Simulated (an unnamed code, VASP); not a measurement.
Ti3Si in VASP and in the unnamed code

```
Ti Si
1.0
     0.00000   -3.14111    3.14111
     3.14111   -3.14111    0.00000
     3.14111    0.00000    3.14111
Ti Si
3 1
Direct
  0.00000 0.00000 0.00000
  0.25000 0.25000 0.25000
  0.50000 0.50000 0.50000
  0.75000 0.75000 0.75000
```

Alike in both runs: functional PBE; k mesh 12 × 12 × 12; occupations gaussian, width 0.1 eV; no spin polarisation.

The unnamed code relaxed the structure, and its values are those at the end. VASP's run is a single point on that final structure, the one shown.

|  | VASP | unnamed code |
| --- | --- | --- |
| version | VASP 6.6.1 | unnamed code |
| potentials or method | VASP PAW PBE potentials, release 64 (Ti_sv, Si) | scalar-relativistic, plane waves, PAW |
| plane-wave cutoff (eV) | 520 | 420 |
| valence electrons in the cell | 40 | 40 |

The unnamed code gave:

```
gap on the k mesh at the Fermi level (eV) : none
pressure (GPa)                            : -0.1
```

Task: Estimate VASP's values.

Result: gap on the k mesh at the Fermi level (eV): none; pressure (GPa): -0.2.

A gap of «none» marks a metal or a gap that the smearing closes. With one functional, cell and mesh, what is left measures potentials, basis and numerics.

How long it took:

|  | VASP | unnamed code |
| --- | --- | --- |
| wall time | not given | 63 s |
| run on | 1 core | 1 thread |
| processor | AMD EPYC 9R45 (Zen 5) | not recorded |
| launch command | `mpirun -np 1 vasp_std > vasp.out` | `dft run input.yaml --threads 1 --pin off --max-ram 2560MiB --backend cpu --events-out ev --progress --plain --runs-dir out` |

Each time is that of a single run on a shared host, so it is rough. The unnamed code's time covers its whole relaxation, of 5 steps. The unnamed code was a development build.
